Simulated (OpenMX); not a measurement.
# CdS (Greenockite) (P6_3mc) in OpenMX: reference runs, part 2 of 2

OpenMX 3.8.5. The steps go on from the part before.

## (7) Single point, PBE, 26.13 Å³/atom (volume scaled by 1.04)

File CdS.dat:

```
System.CurrrentDirectory             ./
System.Name                          CdS
DATA.PATH                            ./DFT_DATA13
level.of.stdout                      1
level.of.fileout                     0
Species.Number                       2
<Definition.of.Atomic.Species
  Cd  Cd7.0-s3p2d2           Cd_PBE13
  S   S7.0-s2p2d1f1          S_PBE13
Definition.of.Atomic.Species>

Atoms.Number                         4
Atoms.SpeciesAndCoordinates.Unit     FRAC
<Atoms.SpeciesAndCoordinates
    1  Cd    0.6666666667    0.3333333333    0.5000000000   6.000  6.000
    2  Cd    0.3333333333    0.6666666667    0.0000000000   6.000  6.000
    3  S     0.6666666667    0.3333333333    0.8750000000   3.000  3.000
    4  S     0.3333333333    0.6666666667    0.3750000000   3.000  3.000
Atoms.SpeciesAndCoordinates>

Atoms.UnitVectors.Unit               Ang
<Atoms.UnitVectors
     4.2046115259    0.0000000000    0.0000000000
    -2.1023057629    3.6413003944    0.0000000000
     0.0000000000    0.0000000000    6.8256549035
Atoms.UnitVectors>

scf.XcType                           GGA-PBE
scf.SpinPolarization                 off
scf.ElectronicTemperature            580.226
scf.maxIter                          100
scf.EigenvalueSolver                 band
scf.Kgrid                            7 7 5
scf.Mixing.Type                      rmm-diisk
scf.Init.Mixing.Weight               0.05
scf.Min.Mixing.Weight                0.001
scf.Max.Mixing.Weight                0.3
scf.Mixing.History                   25
scf.Mixing.StartPulay                8
scf.criterion                        1.0e-8
MD.Type                              nomd
scf.Ngrid                            48 48 90
scf.energycutoff                     500.0
```

Potentials or basis: OpenMX 2013 PBE set, Cd7.0-s3p2d2, S7.0-s2p2d1f1, fixed grid of 48 × 48 × 90 points.

Command:

```console
$ openmx CdS.dat -nt 1 > CdS.std
```

CdS.out:

```text
Required cutoff energy (Ryd) for 3D-grids = 480.3383
      Used cutoff energy (Ryd) for 3D-grids = 480.2546, 480.2546, 480.5056
  Num. of grids of a-, b-, and c-axes = 48, 48, 90

  Num.Grid1.    48
  Num.Grid2.    48
  Num.Grid3.    90

  Cell_Volume =    705.217724566545 (Bohr^3)
  GridVol     =      0.003400934243 (Bohr^3)
  Cell vectors (bohr) of the grid cell (gtv)
    gtv_a =  0.165532576508,  0.000000000000,  0.000000000000
    gtv_b = -0.082766288252,  0.143355416407,  0.000000000000
    gtv_c =  0.000000000000,  0.000000000000,  0.143317971780
    |gtv_a| =  0.165532576508
    |gtv_b| =  0.165532576504
    |gtv_c| =  0.143317971780

***********************************************************

***********************************************************
                  SCF history at MD= 1
***********************************************************

   SCF=   1  NormRD=  1.000000000000  Uele= -14.695917499074
   SCF=   2  NormRD=  1.514807345747  Uele= -14.749481483844
   SCF=   3  NormRD=  1.475388599653  Uele= -14.760459454230
   SCF=   4  NormRD=  0.764930821316  Uele= -14.972624774781
   SCF=   5  NormRD=  0.458301387920  Uele= -15.064375640421
   SCF=   6  NormRD=  0.310250762357  Uele= -15.105135608598
   SCF=   7  NormRD=  0.221425282952  Uele= -15.124889690164
   SCF=   8  NormRD=  0.160453390653  Uele= -15.135551258823
   SCF=   9  NormRD=  0.012432902550  Uele= -15.152662343293
   SCF=  10  NormRD=  0.002437113474  Uele= -15.156268625481
   SCF=  11  NormRD=  0.000789311410  Uele= -15.154500754967
   SCF=  12  NormRD=  0.000036124059  Uele= -15.154682527952
   SCF=  13  NormRD=  0.000004367711  Uele= -15.154669247668
   SCF=  14  NormRD=  0.000001215912  Uele= -15.154668582216
   SCF=  15  NormRD=  0.000000225335  Uele= -15.154668800909
   SCF=  16  NormRD=  0.000000028455  Uele= -15.154668817695
   SCF=  17  NormRD=  0.000000003991  Uele= -15.154668825619

***********************************************************
        Total energy (Hartree) at MD = 1
***********************************************************

  Uele.        -15.154668825619

  Ukin.         86.255210061694
  UH0.       -1193.992987193683
  UH1.           0.030187418334
  Una.         -71.515195036126
  Unl.          -2.778403637994
  Uxc0.        -18.038157981025
  Uxc1.        -18.038157981025
  Ucore.      1090.323555722196
  Uhub.          0.000000000000
  Ucs.           0.000000000000
  Uzs.           0.000000000000
  Uzo.           0.000000000000
  Uef.           0.000000000000
  UvdW           0.000000000000
  Utot.       -127.753948627629

  Note:
[... 19 lines left out ...]
  (see also PRB 72, 045121(2005) for the energy contributions)

  Chemical potential (Hartree)      -0.178556400351

***********************************************************
           Eigenvalues (Hartree) of SCF KS-eq.
***********************************************************

   Chemical Potential (Hatree) =  -0.17855640035123
   Number of States            =  36.00000000000006
   Eigenvalues
              Up-spin           Down-spin

   kloop=0
[... 87 lines left out ...]

***********************************************************
                   Mulliken populations
***********************************************************

  Total spin moment (muB)   0.000000000

                    Up spin      Down spin     Sum           Diff
      1   Cd      5.835107297  5.835107297  11.670214594   0.000000000
      2   Cd      5.835107297  5.835107297  11.670214594   0.000000000
      3    S      3.164892703  3.164892703   6.329785406   0.000000000
      4    S      3.164892703  3.164892703   6.329785406   0.000000000

 Sum of MulP: up   =    18.00000 down          =    18.00000
              total=    36.00000 ideal(neutral)=    36.00000

  Decomposed Mulliken populations

    1   Cd          Up spin      Down spin     Sum           Diff
            multiple
  s           0    0.419092951  0.419092951   0.838185902   0.000000000
   sum over m      0.419092951  0.419092951   0.838185902   0.000000000
  s           1    0.000288531  0.000288531   0.000577061   0.000000000
   sum over m      0.000288531  0.000288531   0.000577061   0.000000000
  s           2   -0.003882419 -0.003882419  -0.007764838   0.000000000
   sum over m     -0.003882419 -0.003882419  -0.007764838   0.000000000
   sum over m+mul  0.415499062  0.415499062   0.830998125   0.000000000
  px          0    0.125674319  0.125674319   0.251348638   0.000000000
  py          0    0.125764212  0.125764212   0.251528424   0.000000000
  pz          0    0.123800809  0.123800809   0.247601618   0.000000000
   sum over m      0.375239340  0.375239340   0.750478679   0.000000000
  px          1   -0.004136165 -0.004136165  -0.008272330   0.000000000
  py          1   -0.004128761 -0.004128761  -0.008257522   0.000000000
  pz          1   -0.006123693 -0.006123693  -0.012247386   0.000000000
[... 56 lines left out ...]
  py          0    0.748486696  0.748486696   1.496973391   0.000000000
  pz          0    0.746918947  0.746918947   1.493837894   0.000000000
   sum over m      2.243923916  2.243923916   4.487847831   0.000000000
  px          1   -0.010134812 -0.010134812  -0.020269623   0.000000000
  py          1   -0.010122428 -0.010122428  -0.020244857   0.000000000
  pz          1   -0.010428856 -0.010428856  -0.020857712   0.000000000
   sum over m     -0.030686096 -0.030686096  -0.061372192   0.000000000
   sum over m+mul  2.213237820  2.213237820   4.426475639   0.000000000
  d3z^2-r^2   0    0.010512969  0.010512969   0.021025938   0.000000000
  dx^2-y^2    0    0.008803157  0.008803157   0.017606315   0.000000000
  dxy         0    0.008802045  0.008802045   0.017604090   0.000000000
  dxz         0    0.007768570  0.007768570   0.015537140   0.000000000
  dyz         0    0.007767569  0.007767569   0.015535138   0.000000000
   sum over m      0.043654310  0.043654310   0.087308620   0.000000000
   sum over m+mul  0.043654310  0.043654310   0.087308620   0.000000000
  f5z^2-3r^2  0    0.000220645  0.000220645   0.000441290   0.000000000
  f5xz^2-xr^2 0   -0.000768913 -0.000768913  -0.001537826   0.000000000
  f5yz^2-yr^2 0   -0.000764900 -0.000764900  -0.001529799   0.000000000
  fzx^2-zy^2  0    0.001158472  0.001158472   0.002316944   0.000000000
  fxyz        0    0.001146037  0.001146037   0.002292073   0.000000000
  fx^3-3*xy^2 0   -0.001667720 -0.001667720  -0.003335440   0.000000000
  f3yx^2-y^3  0    0.001542968  0.001542968   0.003085936   0.000000000
   sum over m      0.000866589  0.000866589   0.001733177   0.000000000
   sum over m+mul  0.000866589  0.000866589   0.001733177   0.000000000

    4    S          Up spin      Down spin     Sum           Diff
            multiple
  s           0    0.913186668  0.913186668   1.826373337   0.000000000
   sum over m      0.913186668  0.913186668   1.826373337   0.000000000
  s           1   -0.006052684 -0.006052684  -0.012105368   0.000000000
   sum over m     -0.006052684 -0.006052684  -0.012105368   0.000000000
   sum over m+mul  0.907133985  0.907133985   1.814267969   0.000000000
  px          0    0.748518273  0.748518273   1.497036546   0.000000000
  py          0    0.748486696  0.748486696   1.496973391   0.000000000
  pz          0    0.746918947  0.746918947   1.493837894   0.000000000
   sum over m      2.243923916  2.243923916   4.487847831   0.000000000
  px          1   -0.010134812 -0.010134812  -0.020269623   0.000000000
  py          1   -0.010122428 -0.010122428  -0.020244857   0.000000000
  pz          1   -0.010428856 -0.010428856  -0.020857712   0.000000000
   sum over m     -0.030686096 -0.030686096  -0.061372192   0.000000000
   sum over m+mul  2.213237820  2.213237820   4.426475639   0.000000000
  d3z^2-r^2   0    0.010512969  0.010512969   0.021025938   0.000000000
  dx^2-y^2    0    0.008803157  0.008803157   0.017606315   0.000000000
  dxy         0    0.008802045  0.008802045   0.017604090   0.000000000
  dxz         0    0.007768570  0.007768570   0.015537140   0.000000000
  dyz         0    0.007767569  0.007767569   0.015535138   0.000000000
   sum over m      0.043654310  0.043654310   0.087308620   0.000000000
   sum over m+mul  0.043654310  0.043654310   0.087308620   0.000000000
  f5z^2-3r^2  0    0.000220645  0.000220645   0.000441290   0.000000000
  f5xz^2-xr^2 0   -0.000768913 -0.000768913  -0.001537826   0.000000000
  f5yz^2-yr^2 0   -0.000764900 -0.000764900  -0.001529799   0.000000000
  fzx^2-zy^2  0    0.001158472  0.001158472   0.002316944   0.000000000
  fxyz        0    0.001146037  0.001146037   0.002292073   0.000000000
  fx^3-3*xy^2 0   -0.001667720 -0.001667720  -0.003335440   0.000000000
  f3yx^2-y^3  0    0.001542968  0.001542968   0.003085936   0.000000000
   sum over m      0.000866589  0.000866589   0.001733177   0.000000000
   sum over m+mul  0.000866589  0.000866589   0.001733177   0.000000000

***********************************************************
       xyz-coordinates (Ang) and forces (Hartree/Bohr)
***********************************************************

<coordinates.forces
  4
    1    Cd     2.10231   1.21377   3.41283   0.000124871590 -0.000103242782 -0.001357374493
    2    Cd    -0.00000   2.42753   0.00000  -0.000124871174  0.000103242673 -0.001357374492
    3     S     2.10231   1.21377   5.97245   0.000134263210 -0.000108685349  0.001374651683
    4     S    -0.00000   2.42753   2.55962  -0.000134263626  0.000108685458  0.001374651682
coordinates.forces>

***********************************************************
       Fractional coordinates of the final structure
***********************************************************

     1     Cd     0.66666666670000   0.33333333330000   0.50000000000000
     2     Cd     0.33333333330000   0.66666666670000   0.00000000000000
     3      S     0.66666666670000   0.33333333330000   0.87500000000000
     4      S     0.33333333330000   0.66666666670000   0.37500000000000
```

Results:

```yaml
Free_energy: -3476.3620 eV
Largest_force: 0.071 eV/Å
Band_gap_on_the_k_mesh: 1.23 eV, direct
Mulliken_charges: Cd +0.33; S -0.33 e
```

Caveat: Mulliken charges move with the basis; the basis of atomic orbitals isn't converged, which shifts pressures, moduli and gaps.

## (8) Single point, PBE, 23.61 Å³/atom (volume scaled by 0.94)

Changes to CdS.dat since step 7:

```diff
@@ -22,5 +22,5 @@
 <Atoms.UnitVectors
-     4.2046115259    0.0000000000    0.0000000000
-    -2.1023057629    3.6413003944    0.0000000000
-     0.0000000000    0.0000000000    6.8256549035
+     4.0652823512    0.0000000000    0.0000000000
+    -2.0326411756    3.5206377897    0.0000000000
+     0.0000000000    0.0000000000    6.5994716144
 Atoms.UnitVectors>
```

Command:

```console
$ openmx CdS.dat -nt 1 > CdS.std
```

The run converged. Its results:

- Free energy: -3476.1401 eV
- Largest force: 0.093 eV/Å
- Band gap on the k mesh: 1.53 eV, direct
- Mulliken charges: Cd +0.32; S -0.32 e

Caveat: Mulliken charges move with the basis; the basis of atomic orbitals isn't converged, which shifts pressures, moduli and gaps.

## (9) Single point, PBE, 26.63 Å³/atom (volume scaled by 1.06)

Changes to CdS.dat since step 8:

```diff
@@ -22,5 +22,5 @@
 <Atoms.UnitVectors
-     4.0652823512    0.0000000000    0.0000000000
-    -2.0326411756    3.5206377897    0.0000000000
-     0.0000000000    0.0000000000    6.5994716144
+     4.2313932131    0.0000000000    0.0000000000
+    -2.1156966065    3.6644940159    0.0000000000
+     0.0000000000    0.0000000000    6.8691315847
 Atoms.UnitVectors>
```

Potentials or basis: OpenMX 2013 PBE set, Cd7.0-s3p2d2, S7.0-s2p2d1f1, fixed grid of 48 × 48 × 90 points.

Command:

```console
$ openmx CdS.dat -nt 1 > CdS.std
```

The run converged. Its results:

- Free energy: -3476.3606 eV
- Largest force: 0.066 eV/Å
- Band gap on the k mesh: 1.17 eV, direct
- Mulliken charges: Cd +0.33; S -0.33 e

Caveat: Mulliken charges move with the basis; the basis of atomic orbitals isn't converged, which shifts pressures, moduli and gaps.

## (10) Equation of state, PBE

Potentials or basis: OpenMX 2013 PBE set, Cd7.0-s3p2d2, S7.0-s2p2d1f1, fixed grid of 48 × 48 × 90 points.

No new run: the results of the series are fitted here.

What came out:

```yaml
Equilibrium_volume: 26.32 Å³/atom
Bulk_modulus_at_fixed_shape_and_positions: 52 GPa
Pressure_derivative_of_the_bulk_modulus: 4.7
```

Energy against volume, from the lowest point:
```csv
volume (Å³/atom),energy (meV/atom)
23.614,55.47
24.116,35.31
24.618,20.10
25.121,9.49
25.623,2.98
26.126,0.00
26.628,0.35
```

Caveat: volumes in these bases differ from converged ones by about 1 %, for some elements by several; the cell was scaled at fixed shape and fractional positions, which overstates the stiffness of a crystal with free parameters, most of all of layers and chains; the basis of atomic orbitals isn't converged, which shifts pressures, moduli and gaps.

## (11) Summary

| task | potentials or basis | cell | max SCF cycles | grid points, held for all volumes | gap on the mesh (eV) | pressure (GPa) | largest force (eV/Å) |
| --- | --- | --- | --- | --- | --- | --- | --- |
| single point | OpenMX 2013 PBE set, Cd7.0-s3p2d2, S7.0-s2p2d1f1, grid cutoff 500 Ry | as given | 100 | - | 1.35 | 2.7 | 0.08 |
| single point | OpenMX 2013 PBE set, Cd7.0-s3p2d2, S7.0-s2p2d1f1, grid cutoff 500 Ry | atoms moved at random, drawn with an rms of 0.05 Å | 100 | - | 1.33 | 2.9 | 0.47 |
| equation of state | OpenMX 2013 PBE set, Cd7.0-s3p2d2, S7.0-s2p2d1f1, fixed grid of 48 × 48 × 90 points | as given | - | 48 × 48 × 90 | - | - | - |

Alike in all rows: level PBE; no spin polarisation; k mesh 7 × 7 × 5; smearing fermi-dirac 0.05 eV.

Caveats: the basis of atomic orbitals isn't converged, which shifts pressures, moduli and gaps; volumes in these bases differ from converged ones by about 1 %, for some elements by several (some runs); the cell was scaled at fixed shape and fractional positions, which overstates the stiffness of a crystal with free parameters, most of all of layers and chains (some runs).

Total energies depend on the potentials used, so only differences within one code and one set of settings carry meaning.

## (12) Comparison with measurements

Step 2. A measured gap of CdS is 2.5809 eV (quoted in “Isotope dependence of band-gap energy”, 2008, arxiv:0807.2152); the calculated 1.35 eV misses it by -1.23 eV. Spin-orbit coupling on Cd is left out. The value is that of PBE in an atomic basis (OpenMX 2013 PBE set, Cd7.0-s3p2d2, S7.0-s2p2d1f1, grid cutoff 500 Ry), whose error adds to the functional's,, without temperature or zero-point motion. Semilocal functionals fall short of measured gaps as a rule.
